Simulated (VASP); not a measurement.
LaAl2Ge2 under changes of volume

One of the cells (22.877 Å³/atom); the others are scaled copies at fixed shape and fractional positions:

```xyz
5
Lattice="4.3255 0.0000 0.0000 -2.1627 3.7460 0.0000 0.0000 0.0000 7.0594" Properties=species:S:1:pos:R:3 pbc="T T T"
La    0.0000    0.0000    0.0000
Ge    2.1627    1.2487    5.1398
Ge    0.0000    2.4973    1.9196
Al    2.1627    1.2487    2.5506
Al    0.0000    2.4973    4.5089
```

| Item | Value |
| --- | --- |
| Program | VASP 6.6.1 |
| Functional | PBE |
| Potentials or basis | VASP PAW PBE potentials, release 64 (La, Ge_d, Al) |
| Cutoff | 520 eV |
| k mesh | 7 × 7 × 4 |
| Occupations | fermi-dirac, width 0.05 eV |
| Spin | no spin polarisation |

| volume (Å³/atom) | energy over the lowest point (meV/atom) | pressure (GPa) | largest force (eV/Å) |
| --- | --- | --- | --- |
| 21.083 | 32.16 | 6.4 | 0.313 |
| 21.531 | 16.91 | 4.5 | 0.257 |
| 21.980 | 6.81 | 2.7 | 0.205 |
| 22.877 | 0.00 | -0.2 | 0.112 |
| 23.325 | ? | ? | ? |
| 23.774 | 8.20 | -2.6 | 0.034 |

Problem. What does the run at 23.325 Å³/atom give?

Solution. Energy over the lowest point 2.41 meV/atom; pressure -1.5 GPa; largest force 0.072 eV/Å.

Worked out: A Birch-Murnaghan fit of order 3 (a polynomial in V^(-2/3)) to the other rows has its minimum at 22.80 Å³/atom with B0 = V·E''(V) = 69 GPa and B' = 4.4 at fixed shape and positions, which overstates the stiffness. It gives 2.42 meV/atom at 23.325 Å³/atom, against the run's 2.41, and -dE/dV = -1.5 GPa, against -1.5.

Energies are extrapolated to zero smearing.

Timing: 6 timed runs behind this (PBE equation of state; inputs of 5 atoms) needed 74 to 97 s of wall time each (median 79 s), on one MPI rank of Intel Xeon Platinum 8488C (Sapphire Rapids). Launch command: `mpirun -np 1 vasp_std > vasp.out`. The hosts were shared with other jobs.
